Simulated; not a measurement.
The system is As.

```xyz
2
Lattice="1.8808 1.0859 3.5141 -1.8808 1.0859 3.5141 0.0000 -2.1718 3.5141" Properties=species:S:1:pos:R:3 pbc="T T T"
As    0.0000    0.0000    2.3825
As    0.0000    0.0000    8.1597
```

Base run:

```yaml
Program: an electronic-structure code
Functional: r2SCAN
Potentials_or_basis: all-electron LAPW, scalar-relativistic
Cutoff: 291 eV (chosen from the basis error)
Basis_error_allowed: 0.001 eV/atom
k_mesh: 9 × 9 × 9
Occupations: fermi-dirac, width 0.05 eV
Spin: no spin polarisation
```

Its results: pressure 1.9 GPa; largest force 0.150 eV/Å.

Problem. The run is repeated on the same cell with these changes: functional from r2SCAN to PBE. What comes out?

Solution. Pressure 3.7 GPa; largest force 0.426 eV/Å.

Run times: of two timed runs behind this, the shorter needed 24 s of wall time and the longer 32 s, on one thread of Arm Neoverse V1 or Intel Xeon Platinum 8375C (Ice Lake). Shared hosts; development build.
